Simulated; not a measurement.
Input, command and steps of a relaxation.

```yaml
crystal:
  lattice:
    - [6.6100536441, 0.0, 0.0]
    - [0.0, 6.914297296, 0.0]
    - [0.0, 0.0, 4.3367038766]
  atoms:
    - { symbol: Ca, position: [0.0, 0.0, 0.0] }
    - { symbol: Ca, position: [0.5, 0.5, 0.5] }
    - { symbol: Br, position: [0.2694949092, 0.3336927718, 0.0] }
    - { symbol: Br, position: [0.7305050908, 0.6663072282, 0.0] }
    - { symbol: Br, position: [0.7694949092, 0.1663072282, 0.5] }
    - { symbol: Br, position: [0.2305050908, 0.8336927718, 0.5] }
basis:
  ecutwfc: 420
kpoints:
  mp_grid: { grid: [4, 4, 6] }
hamiltonian:
  xc: lda
scf:
  occupations: { method: gaussian, width: 0.02 }
output:
  forces: true
  stress: true
  eigenvalues: true
relax:
  adjacent_minimum: "off"
  f_tol: 0.01
  max_steps: 30
  cell: { stress_tol: 0.1, fix: [volume] }
```

```bash
dft run input.yaml --threads 1 --pin off --max-ram 2560MiB --backend cpu --events-out ev --progress --plain --runs-dir out
```

Method: DFT LDA, scalar-relativistic, plane waves, PAW.

The volume is held at 1.1 times that of the relaxed cell.

Of 8 frames 7 are shown, positions in Å and forces in eV/Å; the SCF threshold varies from step to step. Steps run on the plane waves of an earlier cell, with a Pulay correction in the pressure. The basis is chosen afresh for the last frame, the zero of the energies, and at times for earlier ones too; energy and pressure step there, also at an unchanged geometry.

```xyz
6
Lattice="6.6101 0.0000 0.0000 0.0000 6.9143 0.0000 0.0000 0.0000 4.3367" Properties=species:S:1:pos:R:3:forces:R:3 pbc="T T T" step=1 free_energy_over_end_meV_per_atom=2.26 pressure_GPa=-2.28
Ca    0.0000    0.0000    0.0000    0.0000    0.0000    0.0000
Ca    3.3050    3.4571    2.1684    0.0000    0.0000    0.0000
Br    1.7814    2.3073    0.0000    0.0574    0.0122    0.0000
Br    4.8287    4.6070    0.0000   -0.0574   -0.0122    0.0000
Br    5.0864    1.1499    2.1684    0.0574   -0.0122    0.0000
Br    1.5237    5.7644    2.1684   -0.0574    0.0122    0.0000
6
Lattice="6.6213 0.0000 0.0000 0.0000 6.8987 0.0000 0.0000 0.0000 4.3391" Properties=species:S:1:pos:R:3:forces:R:3 pbc="T T T" step=2 free_energy_over_end_meV_per_atom=1.39 pressure_GPa=-2.14
Ca    0.0000    0.0000    0.0000    0.0000    0.0000    0.0000
Ca    3.3107    3.4493    2.1696    0.0000    0.0000    0.0000
Br    1.8189    2.2848    0.0000    0.0160   -0.0144    0.0000
Br    4.8024    4.6139    0.0000   -0.0160    0.0144    0.0000
Br    5.1296    1.1646    2.1696    0.0160    0.0144    0.0000
Br    1.4918    5.7341    2.1696   -0.0160   -0.0144    0.0000
6
Lattice="6.6607 0.0000 0.0000 0.0000 6.8845 0.0000 0.0000 0.0000 4.3223" Properties=species:S:1:pos:R:3:forces:R:3 pbc="T T T" step=3 free_energy_over_end_meV_per_atom=0.54 pressure_GPa=-1.95
Ca    0.0000    0.0000    0.0000    0.0000    0.0000    0.0000
Ca    3.3304    3.4422    2.1612    0.0000    0.0000    0.0000
Br    1.8863    2.2255    0.0000   -0.0038   -0.0162    0.0000
Br    4.7744    4.6590    0.0000    0.0038    0.0162    0.0000
Br    5.2167    1.2168    2.1612   -0.0038    0.0162    0.0000
Br    1.4441    5.6677    2.1612    0.0038   -0.0162    0.0000
6
Lattice="6.6902 0.0000 0.0000 0.0000 6.8675 0.0000 0.0000 0.0000 4.3139" Properties=species:S:1:pos:R:3:forces:R:3 pbc="T T T" step=4 free_energy_over_end_meV_per_atom=0.25 pressure_GPa=-1.87
Ca    0.0000    0.0000    0.0000    0.0000    0.0000    0.0000
Ca    3.3451    3.4338    2.1570    0.0000    0.0000    0.0000
Br    1.9329    2.1784    0.0000   -0.0027   -0.0081    0.0000
Br    4.7573    4.6892    0.0000    0.0027    0.0081    0.0000
Br    5.2780    1.2554    2.1570   -0.0027    0.0081    0.0000
Br    1.4122    5.6121    2.1570    0.0027   -0.0081    0.0000
6
Lattice="6.7192 0.0000 0.0000 0.0000 6.8398 0.0000 0.0000 0.0000 4.3127" Properties=species:S:1:pos:R:3:forces:R:3 pbc="T T T" step=5 free_energy_over_end_meV_per_atom=0.10 pressure_GPa=-1.81
Ca    0.0000    0.0000    0.0000    0.0000    0.0000    0.0000
Ca    3.3596    3.4199    2.1564    0.0000    0.0000    0.0000
Br    1.9776    2.1333    0.0000   -0.0035   -0.0053    0.0000
Br    4.7416    4.7066    0.0000    0.0035    0.0053    0.0000
Br    5.3372    1.2866    2.1564   -0.0035    0.0053    0.0000
Br    1.3820    5.5532    2.1564    0.0035   -0.0053    0.0000
6
Lattice="6.7470 0.0000 0.0000 0.0000 6.8071 0.0000 0.0000 0.0000 4.3156" Properties=species:S:1:pos:R:3:forces:R:3 pbc="T T T" step=6 free_energy_over_end_meV_per_atom=0.02 pressure_GPa=-1.79
Ca    0.0000    0.0000    0.0000    0.0000    0.0000    0.0000
Ca    3.3735    3.4036    2.1578    0.0000    0.0000    0.0000
Br    2.0191    2.0902    0.0000   -0.0028   -0.0031    0.0000
Br    4.7278    4.7169    0.0000    0.0028    0.0031    0.0000
Br    5.3926    1.3134    2.1578   -0.0028    0.0031    0.0000
Br    1.3544    5.4937    2.1578    0.0028   -0.0031    0.0000
6
Lattice="6.7662 0.0000 0.0000 0.0000 6.7826 0.0000 0.0000 0.0000 4.3189" Properties=species:S:1:pos:R:3:forces:R:3 pbc="T T T" step=8 free_energy_over_end_meV_per_atom=0.00 pressure_GPa=-1.79
Ca    0.0000    0.0000    0.0000    0.0000    0.0000    0.0000
Ca    3.3831    3.3913    2.1595    0.0000    0.0000    0.0000
Br    2.0467    2.0608    0.0000   -0.0014   -0.0011    0.0000
Br    4.7195    4.7217    0.0000    0.0014    0.0011    0.0000
Br    5.4298    1.3304    2.1595   -0.0014    0.0011    0.0000
Br    1.3364    5.4521    2.1595    0.0014   -0.0011    0.0000
```

It took 110 s on 1 thread of Arm Neoverse V1, with other jobs on the host, peak memory 0.46 GiB.